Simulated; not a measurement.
Input and command of a plane-wave DFT calculation:

```yaml
crystal:
  lattice:
    - [0.0, -2.8338, -2.8338]
    - [0.0, 2.8338, -2.8338]
    - [5.6676, 0.0, 0.0]
  atoms:
    - { symbol: Zn, position: [0.5396993436, 0.4603006564, 0.5] }
    - { symbol: Zn, position: [-0.0396993436, 0.0396993436, 0.0] }
    - { symbol: Se, position: [0.0279318101, 0.5279318101, 0.25] }
    - { symbol: Se, position: [0.4720681899, -0.0279318101, 0.75] }
basis:
  ecutwfc: 500
kpoints:
  mp_grid: { grid: [8, 8, 6] }
hamiltonian:
  xc: r2scan
scf:
  occupations: { method: gaussian, width: 0.05 }
output:
  forces: true
  stress: true
  eigenvalues: true
```

```bash
dft run input.yaml --threads 2 --pin off --max-ram 5120MiB --backend cpu --events-out ev --progress --plain --runs-dir out
```

Processor: Oxide Virtual Turin-like Processor (Zen 5), 2 threads, on a host shared with other jobs.

Question: Estimate time, memory and problem size.

Answer: About 20 s on 2 threads of Oxide Virtual Turin-like Processor (Zen 5) (shared host), peak memory 0.65 GiB. It solves 34 bands at 84 k points (the mesh reduced by symmetry) with about 2301 plane waves, in 8 SCF iterations.
